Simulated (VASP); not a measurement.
Here is a VASP 6.6.1 calculation.

The input INCAR:

```
PREC = Accurate
ENCUT = 520
EDIFF = 1E-6
ISMEAR = 0
SIGMA = 0.02
LREAL = False
LASPH = True
NELM = 100
ALGO = Fast
ISIF = 2
LWAVE = False
LCHARG = False
LOPTICS = True
NBANDS = 40
NEDOS = 2000
CSHIFT = 0.1
```

KPOINTS

```
Automatic mesh
0
Gamma
  10 10 10
```

POSCAR

```
TaC
1.0
    0.0000000000      2.2230000000      2.2230000000
    2.2230000000      0.0000000000      2.2230000000
    2.2230000000      2.2230000000      0.0000000000
Ta C
1 1
Direct
    0.0000000000      0.0000000000      0.0000000000
    0.5000000000      0.5000000000      0.5000000000
```

Potentials or basis: VASP PAW LDA potentials, release 64 (Ta_pv, C).

Command:

```console
$ cat potpaw_LDA.64/Ta_pv/POTCAR potpaw_LDA.64/C/POTCAR > POTCAR
$ mpirun -np 1 vasp_std > vasp.out
```

(1) Predict the band gap on the k mesh.

(2) What does it give for the pressure?

## Answers

(1) none (metal or under the smearing width).

(2) -5.9 GPa.

The VASP run behind this (2 atoms in its input) needed 42 s of wall time on one MPI rank of AMD EPYC 7R43 (Zen 3). The host was shared with other jobs, which can slow a run.
